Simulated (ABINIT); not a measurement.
# LuHg (Pm-3m) in ABINIT: reference runs

How does LuHg come out in PBE? The cell is run as given and disturbed.

Program: ABINIT 10.8.3 (patched build). These are calculated values, not measurements. Logs are shortened: lines on timing, memory, paths and dates and some standing lists are left out, and cuts for length are marked. The log counts tension as positive stress, the text compression.

## Step 1: Starting point

It takes space group Pm-3m (No. 221, cubic). Conventional cell: a = 3.607 Å, b = 3.607 Å, c = 3.607 Å, α = 90.00°, β = 90.00°, γ = 90.00°. Hg (site symmetry m-3m) is surrounded by 8 Lu at 3.12 Å. Around Lu (site symmetry m-3m) lie 8 Hg at 3.12 Å.

## Step 2: Single point, PBE

run.abi reads:

```
pp_dirpath "./"
pseudos "Hg.GGA_PBE-JTH.xml, Lu.GGA_PBE-JTH.xml"

acell 3*1.0 Angstrom
rprim
     3.6070000000     0.0000000000     0.0000000000
     0.0000000000     3.6070000000     0.0000000000
     0.0000000000     0.0000000000     3.6070000000
ntypat 2
znucl 80 71
natom 2
typat 1 2
xred
     0.0000000000     0.0000000000     0.0000000000
     0.5000000000     0.5000000000     0.5000000000

ecut 625.861884 eV
pawecutdg 45.0

kptopt 1
ngkpt 7 7 7
nshiftk 1
shiftk 0.0 0.0 0.0

ixc 11

nband 23
occopt 3
tsmear 0.05 eV

nstep 100
tolvrs 1.0e-9

iomode 3
prtwf 0
prteig 0
prtebands 0
enunit 2
prtden 1
prtvha 1
prtvclmb 1
prtpot 1
```

Potentials or basis: JTH PAW PBE v2.0.

Started as:

```
> abinit run.abi > log 2>&1
```

run.abo:

```text
.Version 10.8.3 of ABINIT
 Symmetries : space group Pm -3 m (#221); Bravais cP (primitive cubic)
================================================================================
 Values of the parameters that define the memory need of the present run
     intxc =       0    ionmov =       0      iscf =      17    lmnmax =      32
     lnmax =       8     mgfft =      30  mpssoang =       4    mqgrid =    3001
     natom =       2  nloc_mem =       2    nspden =       1   nspinor =       1
    nsppol =       1      nsym =      48    n1xccc =       1    ntypat =       2
    occopt =       3   xclevel =       2
       mpw =        1684          nfft =       27000          nkpt =          20
 PAW method is used; the additional fine FFT grid is defined by:
   mgfftf=        45    nfftf =     91125
================================================================================
================================================================================

--------------------------------------------------------------------------------
------------- Echo of variables that govern the present computation ------------
--------------------------------------------------------------------------------
 -outvars: echo values of preprocessed input variables --------
            acell      1.8897261259E+00  1.8897261259E+00  1.8897261259E+00 Bohr
              amu      2.00590000E+02  1.74967000E+02
             ecut      2.30000000E+01 Hartree
           enunit           2
              ixc          11
         kptrlatt        7    0    0      0    7    0      0    0    7
          kptrlen      4.77136950E+01
            natom           2
            nband          23
            ngfft          30      30      30
          ngfftdg          45      45      45
             nkpt          20
            nstep         100
             nsym          48
           ntypat           2
           occopt           3
        pawecutdg      4.50000000E+01 Hartree
         pawxcdev           0
        prtebands           0
           prteig           0
           prtpot           1
         prtvclmb           1
           prtvha           1
            prtwf           0
            rprim      3.6070000000E+00  0.0000000000E+00  0.0000000000E+00
                       0.0000000000E+00  3.6070000000E+00  0.0000000000E+00
                       0.0000000000E+00  0.0000000000E+00  3.6070000000E+00
          spgroup         221
           tolvrs      1.00000000E-09
           tsmear      1.83746611E-03 Hartree
            typat      1  2
           useylm           1
           xangst      0.0000000000E+00  0.0000000000E+00  0.0000000000E+00
                       1.8035000000E+00  1.8035000000E+00  1.8035000000E+00
            xcart      0.0000000000E+00  0.0000000000E+00  0.0000000000E+00
                       3.4081210681E+00  3.4081210681E+00  3.4081210681E+00
             xred      0.0000000000E+00  0.0000000000E+00  0.0000000000E+00
                       5.0000000000E-01  5.0000000000E-01  5.0000000000E-01
            znucl       80.00000   71.00000

================================================================================

 chkinp: Checking input parameters for consistency.

================================================================================
== DATASET  1 ==================================================================

--- !DatasetInfo
iteration_state: {dtset: 1, }
dimensions: {natom: 2, nkpt: 20, mband: 23, nsppol: 1, nspinor: 1, nspden: 1, mpw: 1684, }
cutoff_energies: {ecut:  23.0, pawecutdg:  45.0, }
electrons: {nelect:   3.70000000E+01, charge:   0.00000000E+00, occopt:   3.00000000E+00, tsmear:   1.83746611E-03, }
meta: {optdriver: 0, ionmov: 0, optcell: 0, iscf: 17, paral_kgb: 0, }
...

 Exchange-correlation functional for the present dataset will be:
  GGA: Perdew-Burke-Ernzerhof functional - ixc=11
  J.P.Perdew, K.Burke, M.Ernzerhof, PRL 77, 3865 (1996)

 Real(R)+Recip(G) space primitive vectors, cartesian coordinates (Bohr,Bohr^-1):
 R(1)=  6.8162421  0.0000000  0.0000000  G(1)=  0.1467084  0.0000000  0.0000000
 R(2)=  0.0000000  6.8162421  0.0000000  G(2)=  0.0000000  0.1467084  0.0000000
 R(3)=  0.0000000  0.0000000  6.8162421  G(3)=  0.0000000  0.0000000  0.1467084
 Unit cell volume ucvol=  3.1669050E+02 bohr^3
 Angles (23,13,12)=  9.00000000E+01  9.00000000E+01  9.00000000E+01 degrees

 Coarse grid specifications (used for wave-functions):

 getcut: wavevector=  0.0000  0.0000  0.0000  ngfft=  30  30  30
         ecut(hartree)=     23.000   => boxcut(ratio)=   2.03867

 Fine grid specifications (used for densities):

 getcut: wavevector=  0.0000  0.0000  0.0000  ngfft=  45  45  45
         ecut(hartree)=     45.000   => boxcut(ratio)=   2.13765

--- Pseudopotential description ------------------------------------------------
- pspini: atom type   1  psp file is ./Hg.GGA_PBE-JTH.xml
 Pseudopotential format is: paw10
[... 75 lines left out ...]
convergence: {deltae: -1.046E-10, res2:  8.783E-10, residm:  3.923E-05, diffor: null, }
etotal    :  -3.19878067E+02
entropy   :   0.00000000E+00
fermie    :   2.56337228E-01
cartesian_stress_tensor: # hartree/bohr^3
- [ -8.21260124E-05,   0.00000000E+00,   0.00000000E+00, ]
- [  0.00000000E+00,  -8.21260124E-05,   0.00000000E+00, ]
- [  0.00000000E+00,   0.00000000E+00,  -8.21260124E-05, ]
pressure_GPa:   2.4162E+00
xred      :
- [  0.0000E+00,   0.0000E+00,   0.0000E+00, Hg]
- [  5.0000E-01,   5.0000E-01,   5.0000E-01, Lu]
cartesian_forces: # hartree/bohr
- [ -0.00000000E+00,  -0.00000000E+00,  -0.00000000E+00, ]
- [ -0.00000000E+00,  -0.00000000E+00,  -0.00000000E+00, ]
force_length_stats: {min:   0.00000000E+00, max:   0.00000000E+00, mean:   0.00000000E+00, }
...

 Integrated electronic density in atomic spheres:
 ------------------------------------------------
 Atom  Sphere_radius  Integrated_density
    1        2.40020         10.05720832
    2        2.50723         22.62843656

================================================================================

 ----iterations are completed or convergence reached----

 Mean square residual over all n,k,spin=   14.890E-08; max=  39.234E-06
 reduced coordinates (array xred) for    2 atoms
       0.000000000000      0.000000000000      0.000000000000
       0.500000000000      0.500000000000      0.500000000000
 rms dE/dt=  0.0000E+00; max dE/dt=  0.0000E+00; dE/dt below (all hartree)
    1       0.000000000000      0.000000000000      0.000000000000
    2       0.000000000000      0.000000000000      0.000000000000

 cartesian coordinates (angstrom) at end:
    1      0.00000000000000     0.00000000000000     0.00000000000000
    2      1.80350000000000     1.80350000000000     1.80350000000000

 cartesian forces (hartree/bohr) at end:
    1     -0.00000000000000    -0.00000000000000    -0.00000000000000
    2     -0.00000000000000    -0.00000000000000    -0.00000000000000
 frms,max,avg= 0.0000000E+00 0.0000000E+00   0.000E+00  0.000E+00  0.000E+00 h/b

 cartesian forces (eV/Angstrom) at end:
    1     -0.00000000000000    -0.00000000000000    -0.00000000000000
    2     -0.00000000000000    -0.00000000000000    -0.00000000000000
 frms,max,avg= 0.0000000E+00 0.0000000E+00   0.000E+00  0.000E+00  0.000E+00 e/A
 length scales=  1.889726125908  1.889726125908  1.889726125908 bohr
              =  1.000000000000  1.000000000000  1.000000000000 angstroms
 Fermi (or HOMO) energy (hartree) =   0.25634   Average Vxc (hartree)=  -0.39134
 Eigenvalues (hartree) for nkpt=  20  k points:
 kpt#   1, nband= 23, wtk=  0.00292, kpt=  0.0000  0.0000  0.0000 (reduced coord)
  -1.83435   -0.75310   -0.75310   -0.75310   -0.06617   -0.03755   -0.03755   -0.01285
  -0.01285   -0.01285    0.05357    0.05357    0.05357    0.05372    0.05372    0.05372
   0.05449    0.27480    0.27480    0.42088    0.42089    0.42263    0.42539
      occupation numbers for kpt#   1
   2.00000    2.00000    2.00000    2.00000    2.00000    2.00000    2.00000    2.00000
   2.00000    2.00000    2.00000    2.00000    2.00000    2.00000    2.00000    2.00000
   2.00000    0.00009    0.00009    0.00000    0.00000    0.00000    0.00000
 prteigrs : prtvol=0 or 1, do not print more k-points.

 Fermi (or HOMO) energy (eV) =   6.97529   Average Vxc (eV)= -10.64900
 Eigenvalues (   eV  ) for nkpt=  20  k points:
 kpt#   1, nband= 23, wtk=  0.00292, kpt=  0.0000  0.0000  0.0000 (reduced coord)
 -49.91516  -20.49290  -20.49290  -20.49290   -1.80057   -1.02177   -1.02177   -0.34958
  -0.34958   -0.34958    1.45770    1.45770    1.45770    1.46168    1.46168    1.46168
   1.48287    7.47759    7.47759   11.45267   11.45310   11.50024   11.57535
 prteigrs : prtvol=0 or 1, do not print more k-points.

--- !EnergyTerms
iteration_state     : {dtset: 1, }
comment             : Components of total free energy in Hartree
kinetic             :  2.42925072534369E+01
hartree             :  7.41425334920746E+01
xc                  : -8.87707907926218E+00
Ewald energy        : -1.95345418380474E+02
psp_core            :  1.37162449294480E+01
local_psp           : -1.84352785659112E+02
PAW spherical_terms : -4.34537709707006E+01
internal            : -3.19877768414589E+02
'-kT*entropy'       : -3.34559977865605E-04
total_energy        : -3.19878102974567E+02
total_energy_eV     : -8.70432661167262E+03
...

--- !EnergyTermsDC
iteration_state     : {dtset: 1, }
comment             : '"Double-counting" decomposition of free energy'
band_energy         : -6.95589772635736E+00
Ewald energy        : -1.95345418380474E+02
psp_core            :  1.37162449294480E+01
xc_dc               : -7.17377777071338E+01
PAW spherical_terms : -5.95548838224032E+01
internal            : -3.19877732706920E+02
'-kT*entropy'       : -3.34559977865605E-04
total_energy_dc     : -3.19878067266898E+02
total_energy_dc_eV  : -8.70432564001745E+03
...

--- !EnergyTermsWithPAWCore
iteration_state     : {dtset: 1, }
comment             : 'Components of total free energy, including PAW core contributions'
Total energy        : -3.41862633964779E+04
Total energy DC     : -3.41862633607703E+04
Total energy (eV)   : -9.30255617588404E+05
Total energy DC (eV): -9.30255616616748E+05
...

 Cartesian components of stress tensor (hartree/bohr^3)
  sigma(1 1)= -8.21260124E-05  sigma(3 2)=  0.00000000E+00
  sigma(2 2)= -8.21260124E-05  sigma(3 1)=  0.00000000E+00
  sigma(3 3)= -8.21260124E-05  sigma(2 1)=  0.00000000E+00

-Cartesian components of stress tensor (GPa)         [Pressure=  2.4162E+00 GPa]
- sigma(1 1)= -2.41623070E+00  sigma(3 2)=  0.00000000E+00
- sigma(2 2)= -2.41623070E+00  sigma(3 1)=  0.00000000E+00
- sigma(3 3)= -2.41623070E+00  sigma(2 1)=  0.00000000E+00

== END DATASET(S) ==============================================================
================================================================================

 -outvars: echo values of variables after computation  --------
            acell      1.8897261259E+00  1.8897261259E+00  1.8897261259E+00 Bohr
           etotal     -3.1987806727E+02
            fcart     -0.0000000000E+00 -0.0000000000E+00 -0.0000000000E+00
                      -0.0000000000E+00 -0.0000000000E+00 -0.0000000000E+00
            rprim      3.6070000000E+00  0.0000000000E+00  0.0000000000E+00
                       0.0000000000E+00  3.6070000000E+00  0.0000000000E+00
                       0.0000000000E+00  0.0000000000E+00  3.6070000000E+00
           strten     -8.2126012394E-05 -8.2126012394E-05 -8.2126012394E-05
                       0.0000000000E+00  0.0000000000E+00  0.0000000000E+00
           xangst      0.0000000000E+00  0.0000000000E+00  0.0000000000E+00
                       1.8035000000E+00  1.8035000000E+00  1.8035000000E+00
             xred      0.0000000000E+00  0.0000000000E+00  0.0000000000E+00
                       5.0000000000E-01  5.0000000000E-01  5.0000000000E-01
 Calculation completed.
```

Wall time 44 s (1 thread of AMD EPYC 9R14 (Zen 4), shared host); peak memory 0.17 GiB.

What came out:

| Property | Result |
| --- | --- |
| Free energy | -8704.3256 eV |
| Pressure | 2.4 GPa |
| Band gap on the k mesh | none (metal or under the smearing width) |
| Valence electrons inside the program's atomic spheres | Hg 10.06; Lu 22.63 |

[end of part 1 of 2]
